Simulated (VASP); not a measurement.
# Cs2HgO2 (I4/mmm) in VASP: single point with PBE

Aim: the single point of Cs2HgO2 with PBE.

Program: VASP 6.6.1. These are calculated values, not measurements. Logs are shortened: lines on timing, memory, paths and dates and some standing lists are left out, and cuts for length are marked.

### Step 1. The structure

Symmetry: I4/mmm, No. 139, tetragonal system. The conventional cell has a = 4.439 Å, b = 4.439 Å, c = 14.528 Å, α = 90.00°, β = 90.00°, γ = 90.00°. Around Cs (site symmetry 4mm) lie 5 O at 2.90 to 3.16 Å. Hg (site symmetry 4/mmm) is surrounded by 2 O at 1.99 Å. Around O (site symmetry 4mm) lie 1 Hg at 1.99 Å.

The cell comes from a database or a generator and needn't be the stable form of this composition.

### Step 2. Single point, PBE

Contents of INCAR:

```
PREC     = Accurate       # precision mode
ENCUT    = 520            # plane-wave cutoff, eV
EDIFF    = 1E-7           # SCF threshold, eV
ISMEAR   = 0              # smearing method
SIGMA    = 0.1            # smearing width, eV
LREAL    = F              # projectors in reciprocal space
LASPH    = T              # aspherical terms in the spheres
NELM     = 100            # most SCF steps
ALGO     = Fast           # electronic algorithm
ISIF     = 2              # what is computed and relaxed
LWAVE    = F              # write WAVECAR
LCHARG   = F              # write CHGCAR
GGA      = PE             # functional
NBANDS   = 29             # bands
```

Contents of KPOINTS:

```
regular mesh
0
Gamma
  6 6 6
```

Contents of POSCAR:

```
Cs2HgO2
1.0
   -2.2195775500      2.2195775500      7.2638115900
    2.2195775500     -2.2195775500      7.2638115900
    2.2195775500      2.2195775500     -7.2638115900
Cs Hg O
2 1 2
Direct
    0.6636427600      0.6636427600      0.0000000000
    0.3363572400      0.3363572400      0.0000000000
    0.0000000000      0.0000000000      0.0000000000
    0.8633489600      0.8633489600      0.0000000000
    0.1366510100      0.1366510100      0.0000000000
```

Potentials or basis: VASP PAW PBE potentials, release 64 (Cs_sv, Hg, O).

Launch:

```bash
cat potpaw_PBE.64/Cs_sv/POTCAR potpaw_PBE.64/Hg/POTCAR potpaw_PBE.64/O/POTCAR > POTCAR
mpirun -np 1 vasp_std > vasp.out
```

OUTCAR:

```text
PREC = Accurate
   ENCUT = 520
   EDIFF = 1E-7
   ISMEAR = 0
   LREAL = F
   LASPH = T
   NELM = 100
   ISIF = 2
   GGA = PE

 ion  position               nearest neighbor table
   1  0.664  0.664  0.000-
   2  0.336  0.336  0.000-
   3  0.000  0.000  0.000-   5 1.99   4 1.99
   4  0.863  0.863  0.000-   3 1.99
   5  0.137  0.137  0.000-   3 1.99

  LATTYP: Found a body centered tetragonal cell.
 ALAT       =     4.4391551000
 C/A-ratio  =     3.2726099568

  Lattice vectors:

 A1 = (  -2.2195775500,   2.2195775500,   7.2638115900)
 A2 = (   2.2195775500,  -2.2195775500,   7.2638115900)
 A3 = (   2.2195775500,   2.2195775500,  -7.2638115900)

Analysis of symmetry for initial positions (statically):
=====================================================================
 Subroutine PRICEL returns:
 Original cell was already a primitive cell.

 Routine SETGRP: Setting up the symmetry group for a
 body centered tetragonal supercell.

 Subroutine GETGRP returns: Found 16 space group operations
 (whereof 16 operations were pure point group operations)
 out of a pool of 16 trial point group operations.

The static configuration has the point symmetry D_4h.

Analysis of symmetry for dynamics (positions and initial velocities):
=====================================================================
 Subroutine PRICEL returns:
 Original cell was already a primitive cell.

 Routine SETGRP: Setting up the symmetry group for a
 body centered tetragonal supercell.

 Subroutine GETGRP returns: Found 16 space group operations
 (whereof 16 operations were pure point group operations)
 out of a pool of 16 trial point group operations.

The dynamic configuration has the point symmetry D_4h.

 Subroutine INISYM returns: Found 16 space group operations
 (whereof 16 operations are pure point group operations),
 and found     1 'primitive' translations

----------------------------------------------------------------------------------------

                                     Primitive cell

  volume of cell :     143.1414

  direct lattice vectors                    reciprocal lattice vectors
[... 89 lines left out ...]
   LSORBIT =      F    spin-orbit coupling
   LASPH  =      T    aspherical Exc in radial PAW
   ENCUT  =  520.0 eV  38.22 Ry    6.18 a.u.  14.71 14.71 14.71*2*pi/ulx,y,z
   NELM   =    100;   NELMIN=  2; NELMDL= -5     # of ELM steps
   EDIFF  = 0.1E-06   stopping-criterion for ELM
   LREAL  =      F    real-space projection
   EDIFFG = 0.1E-05   stopping-criterion for IOM
   NSW    =      0    number of steps for IOM
   IBRION =     -1    ionic relax: 0-MD 1-quasi-New 2-CG
   NFREE  =      0    steps in history (QN), initial steepest desc. (CG)
   ISIF   =      2    stress and relaxation
   ISYM   =      2    0-nonsym 1-usesym 2-fastsym
   POTIM  = 0.5000    time-step for ionic-motion
   TEBEG  =    0.0;   TEEND  =   0.0 temperature during run
   PSTRESS=    0.0 pullay stress
   NELECT =      42.0000    total number of electrons
   NUPDOWN=      -1.0000    fix difference up-down
   EMIN   =  10.00;   EMAX   =-10.00  energy-range for DOS
   EFERMI =   0.00;   METHOD = LEGACY
   ISMEAR =     0;   SIGMA  =   0.10  broadening in eV -4-tet -1-fermi 0-gaus
   EFERMI_NEDOS =   21; number of points for ismear=-14 and -15
   IALGO  =     68    algorithm
   IMIX   =      4    mixing-type and parameters
     AMIX     =   0.40;   BMIX     =  1.00
     AMIX_MAG =   1.60;   BMIX_MAG =  1.00
  volume/ion in A,a.u.               =      28.63       193.19
  Fermi-wavevector in a.u.,A,eV,Ry     =   1.087851  2.055741 16.101412  1.183420
  Thomas-Fermi vector in A             =   2.224020
   LORBIT       =      0    0 simple, 1 ext, 2 COOP (PROOUT), +10 PAW based schemes
   GGA     = PE    functional components
   LHFCALC =     F    Hartree Fock is set to
   AEXX    =    0.0000 exact exchange contribution
   IVDW    =     0    specifies the selected vdW correction
   LEPSILON=     F    determine dielectric tensor
   LRPA    =     F    only Hartree local field effects (RPA)
 non-spin polarized calculation
 RMM-DIIS sequential band-by-band and
 Gauss-broadening in eV      SIGMA  =   0.10
  energy-cutoff  :      520.00
  volume of cell :      143.14
 maximum number of plane-waves:      3884
   NGX = 29   NGY = 29   NGZ = 29

 number of electron      41.9999999 magnetization

 Free energy of the ion-electron system (eV)
  ---------------------------------------------------
  ext. energy  EPLUGINS =         0.00000000
  ---------------------------------------------------
  free energy    TOTEN  =       -16.92092713 eV

  energy without entropy =      -16.92092713  energy(sigma->0) =      -16.92092713

 E-fermi :   1.2581     XC(G=0):  -8.4559

 val. band max:        0.8158228288   @ k =   0.5000   0.5000  -0.0000
 cond. band min:       2.9738350203   @ k =   0.0000   0.0000   0.0000
 fundamental gap:      2.1580121915
 Fermi energy:         1.2580521419

 k-point     1 :       0.0000    0.0000    0.0000
  band No.  band energies     occupation
      1     -19.9645      2.00000
      2     -19.7421      2.00000
      3     -15.5521      2.00000
      4     -15.0256      2.00000
      5      -7.4609      2.00000
      6      -6.8047      2.00000
[... 757 lines left out ...]
     28       7.2062      0.00000
     29       7.4737      0.00000

 [... further k-points ...]

------------------------ aborting loop because EDIFF is reached ----------------------------------------

  FORCE on cell =-STRESS in cart. coord.  units (eV):
  Direction    XX          YY          ZZ          XY          YZ          ZX
  --------------------------------------------------------------------------------------
  -------------------------------------------------------------------------------------
  Total        0.9365082      0.9365082      1.8614423      0.0000000     -0.0000000      0.0000000
  in kB       10.4823091     10.4823091     20.8350690      0.0000000     -0.0000000      0.0000000
  external PRESSURE =      13.9332291 kB  Pullay stress =       0.0000000 kB

 VOLUME and BASIS-vectors are now :
 -----------------------------------------------------------------------------
  energy-cutoff  :      520.00
  volume of cell :      143.14
      direct lattice vectors                 reciprocal lattice vectors
    -2.219577550  2.219577550  7.263811590     0.000000000  0.225268092  0.068834385
     2.219577550 -2.219577550  7.263811590     0.225268092  0.000000000  0.068834385
     2.219577550  2.219577550 -7.263811590     0.225268092  0.225268092  0.000000000

 POSITION                                       TOTAL-FORCE (eV/Angst)
 -----------------------------------------------------------------------------------
      0.00000      0.00000      9.64115        -0.000000     -0.000000     -0.006702
      0.00000      0.00000      4.88647        -0.000000     -0.000000      0.006702
      0.00000      0.00000      0.00000        -0.000000     -0.000000      0.000000
      0.00000      0.00000     12.54241         0.000000      0.000000     -0.224117
      0.00000      0.00000      1.98521        -0.000000     -0.000000      0.224117
 -----------------------------------------------------------------------------------
    total drift:                                0.000000      0.000000      0.000480

  FREE ENERGIE OF THE ION-ELECTRON SYSTEM (eV)
  ---------------------------------------------------
  free  energy   TOTEN  =       -16.9209271329 eV

  energy  without entropy=      -16.9209271329  energy(sigma->0) =      -16.92092713
```

OSZICAR:

```text
N       E                     dE             d eps       ncg     rms          rms(c)
DAV:   1     0.310301059183E+03    0.31030E+03   -0.19617E+04  1740   0.128E+03
DAV:   2     0.308269087671E+01   -0.30722E+03   -0.29460E+03  2083   0.284E+02
DAV:   3    -0.235912485626E+02   -0.26674E+02   -0.26524E+02  2055   0.880E+01
DAV:   4    -0.239322635261E+02   -0.34101E+00   -0.34067E+00  2067   0.107E+01
DAV:   5    -0.239365575944E+02   -0.42941E-02   -0.42933E-02  2143   0.107E+00    0.182E+01
RMM:   6    -0.173040418011E+02    0.66325E+01   -0.24852E+01  1843   0.193E+01    0.127E+01
RMM:   7    -0.170257534091E+02    0.27829E+00   -0.23597E+00  2021   0.640E+00    0.505E+00
RMM:   8    -0.169070957752E+02    0.11866E+00   -0.73515E-01  2078   0.368E+00    0.257E+00
RMM:   9    -0.169149037331E+02   -0.78080E-02   -0.21788E-01  2173   0.171E+00    0.443E-01
RMM:  10    -0.169188784833E+02   -0.39748E-02   -0.22252E-02  2151   0.538E-01    0.283E-01
RMM:  11    -0.169207643956E+02   -0.18859E-02   -0.41059E-03  2053   0.319E-01    0.702E-02
RMM:  12    -0.169208906037E+02   -0.12621E-03   -0.12084E-03  2138   0.132E-01    0.392E-02
RMM:  13    -0.169209200737E+02   -0.29470E-04   -0.22843E-04  2074   0.737E-02    0.101E-02
RMM:  14    -0.169209261888E+02   -0.61151E-05   -0.62763E-05  2215   0.282E-02    0.607E-03
RMM:  15    -0.169209273294E+02   -0.11405E-05   -0.79207E-06  2156   0.119E-02    0.471E-03
RMM:  16    -0.169209270527E+02    0.27670E-06   -0.25560E-06  1939   0.659E-03    0.602E-04
RMM:  17    -0.169209271329E+02   -0.80244E-07   -0.42522E-07  1697   0.219E-03
   1 F= -.16920927E+02 E0= -.16920927E+02  d E =-.200233E-11
```

It took 13 min on 1 thread of Intel Xeon Platinum 8375C at 2.90GHz (Ice Lake), shared host; peak memory 0.56 GiB.

What came out:

```yaml
Free_energy: -16.9209 eV
Pressure: 1.4 GPa
Largest_force: 0.224 eV/Å
Band_gap_on_the_k_mesh: 2.16 eV, indirect (least direct gap 2.23 eV)
```

Forces on the atoms (eV/Å):
```
Cs   0.000  0.000 -0.007
Cs   0.000  0.000  0.007
Hg   0.000  0.000  0.000
O    0.000  0.000 -0.224
O    0.000  0.000  0.224
```

Caveat: spin-orbit coupling is left out, which moves the levels of the heavy elements.
